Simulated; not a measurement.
## KBiF₆ — ⁴¹K NMR of the central transition

Cell: a computed structure from the Materials Project (it need not be an observed phase), taken as it stands.

Space group P-4c2 (No. 116); a = 5.4513, c = 10.1264 Å.

| site | Wyckoff | site symmetry | x | y | z |
| --- | --- | --- | --- | --- | --- |
| K | 2d | -4.. | 0.5000 | 0.5000 | 0.5000 |
| Bi | 2a | 2.22 | 0.0000 | 0.0000 | 0.2500 |
| F5 | 4f | ..2 | 0.7333 | 0.2667 | 0.2500 |
| F9 | 8j | 1 | 0.1785 | 0.2016 | 0.3914 |

One atom of each set is listed.

Computed with an electronic-structure code: DFT, PBE, plane waves and PAW, scalar-relativistic, 420 eV cutoff, Γ-centred 4×4×2 k-points, Fermi–Dirac smearing 0.02 eV.

⁴¹K has I = 3/2 and Q = 73.40 mb (Pyykkö 2018); at 21.1 T its Larmor frequency is ν₀ = 23.0 MHz. Only the quadrupole interaction is simulated: positions count from each site's isotropic chemical shift, and J coupling is left out, as are shift anisotropy and dipolar coupling, which fast spinning averages.

**Question.** Simulate the second-order pattern (fast magic-angle spinning, Gaussian broadening 0.01 kHz) of site K (8 F at 2.63–3.11 Å).

**Answer.** The calculation gives C_Q = 0.500 MHz and η = 0.00, so ν_Q = 0.250 MHz and the centre of gravity lies at -11.8 ppm (-0.271 kHz).

| offset (kHz) | height |
| --- | --- |
| -0.7022 | 0 |
| -0.6745 | 4 |
| -0.6468 | 7 |
| -0.6190 | 6 |
| -0.5913 | 7 |
| -0.5636 | 7 |
| -0.5359 | 7 |
| -0.5082 | 7 |
| -0.4805 | 8 |
| -0.4528 | 8 |
| -0.4251 | 88 |
| -0.3974 | 74 |
| -0.3697 | 55 |
| -0.3420 | 49 |
| -0.3143 | 46 |
| -0.2866 | 45 |
| -0.2589 | 45 |
| -0.2312 | 47 |
| -0.2035 | 49 |
| -0.1758 | 55 |
| -0.1481 | 67 |
| -0.1204 | 100 |
| -0.0927 | 96 |
| -0.0649 | 0 |

An axis of threefold or higher order runs through K, so V_zz lies along it and η is zero.

The largest force is 0.4 eV/Å, so the atoms aren't at the calculated equilibrium and relaxing them would move these values.

Time and hardware: the run behind this (16 atoms in its input) took 26 s of wall time on one thread of Arm Neoverse V2. The command was `dft run input.yaml --threads 1 --pin off --max-ram 2560MiB --backend cpu --events-out ev --progress --plain --runs-dir out`. The host was shared, and the program was a development build.
